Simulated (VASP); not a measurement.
Here is a VASP 6.6.1 calculation.

File INCAR:

```
SYSTEM = TiS3
PREC = Accurate
ENCUT = 600
EDIFF = 1E-6
ISMEAR = -1
SIGMA = 0.05
LREAL = .FALSE.
LASPH = .TRUE.
NELM = 80
ALGO = Normal
ISIF = 3
LWAVE = .FALSE.
LCHARG = .FALSE.
GGA = PS
IBRION = 2
NSW = 60
EDIFFG = -0.01
PSTRESS = 200
```

Contents of KPOINTS:

```
regular mesh
0
G
  5 6 3
  0 0 0
```

Contents of POSCAR:

```
TiS3
1.0
    4.9476000000      0.0000000000      0.0000000000
    0.0000000000      3.3787000000      0.0000000000
   -1.1595383790      0.0000000000      8.6707107643
Ti S
2 6
Direct
    0.7128000000      0.7500000000      0.8490000000
    0.2872000000      0.2500000000      0.1510000000
    0.1117000000      0.7500000000      0.3270000000
    0.8883000000      0.2500000000      0.6730000000
    0.2399000000      0.7500000000      0.9486000000
    0.7601000000      0.2500000000      0.0514000000
    0.5386000000      0.7500000000      0.3236000000
    0.4614000000      0.2500000000      0.6764000000
```

Potentials or basis: VASP PAW PBE potentials, release 64 (Ti_sv, S).

The run is started by

```console
$ cat potpaw_PBE.64/Ti_sv/POTCAR potpaw_PBE.64/S/POTCAR > POTCAR
$ mpirun -np 1 vasp_std > vasp.out
```

Question: Predict the relaxed volume.

Answer: 14.15 Å³/atom.

Question: Predict the band gap on the k mesh.

Answer: None (metal or under the smearing width).

Question: Predict the space group after relaxing (to 0.05 Å).

Answer: P2_1/m (No. 11).

Forces in eV/Å, atoms in the order of the input:
```
Ti   0.003  0.000 -0.002
Ti  -0.003  0.000  0.002
S   -0.002  0.000  0.007
S    0.002  0.000 -0.007
S    0.000  0.000  0.003
S    0.000  0.000 -0.003
S    0.000  0.000  0.000
S    0.000  0.000  0.000
```

Caveat: the cell is relaxed towards a set pressure, so the enthalpy falls and the energy may rise; the volume moved by over 15 % at a fixed basis, so the end points are rough; the PAW data sets were made with another functional, which shifts forces and pressure a little; this functional lacks dispersion, which binds the layers, so the pressure and a relaxed spacing across them are unreliable.

Run time: the PBEsol cell relaxation behind this (8 atoms in its input) needed 32 min on one MPI rank of Intel Xeon 6975P-C (Granite Rapids). The host was shared with other jobs, which can slow a run.
